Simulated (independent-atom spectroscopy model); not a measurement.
Simulated for a thin foil from relativistic binary-encounter-Bethe cross sections with tabulated yields, Coster-Kronig feeding and branching; no absorption or detector response. Only a fixed set of main lines is modelled (Kα, Kβ; from Sc Lℓ, Lη, Lα, Lβ1-4,6,15, Lγ1-3; from Gd Mα and Mβ, which are rough), and Siegbahn partners within 80 eV are merged at their weighted mean. Lines under 0.5 % are left out. Conditions: 100 keV beam, spectrum up to 40 keV.

Q: Which composition gives this spectrum?

```tsv
energy (keV)	relative intensity
0.525	100.0
0.811	5.9
0.831	1.4
0.929	95.6
0.949	24.6
1.022	4.8
2.905	3.4
3.112	1.0
3.286	91.8
3.487	35.9
3.559	9.3
3.608	0.68
3.714	10.1
3.922	4.0
4.160	1.8
8.041	79.3
8.905	10.6
24.002	6.8
24.210	12.8
27.263	3.6
27.862	0.65
```

In this model the signal per atom, relative to the largest, is 0.523 for the peak at 0.525, 1.00 for the peak at 0.929, 0.960 for the peak at 3.286.

A. InCu₆O₈
B. InCuO₂
C. InCuO₃
D. In₂Cu₂O

A: B. Assignments: 0.525 O Kα1,2, 0.811 Cu Lℓ, 0.831 Cu Lη, 0.929 Cu Lα1,2, 0.949 Cu Lβ1, 1.022 Cu Lβ3,4, 2.905 In Lℓ, 3.112 In Lη, 3.286 In Lα1,2, 3.487 In Lβ1, 3.559 In Lβ3,4, 3.608 In Lβ6, 3.714 In Lβ2,15, 3.922 In Lγ1, 4.160 In Lγ2,3, 8.041 Cu Kα1,2, 8.905 Cu Kβ1,3, 24.002 In Kα2, 24.210 In Kα1, 27.263 In Kβ1,3, 27.862 In Kβ2. Intensity over signal per atom gives O 100.0/0.523 ≈ 190, Cu 95.6/1.00 ≈ 96, In 91.8/0.960 ≈ 96, in the ratio 2 : 1 : 1.
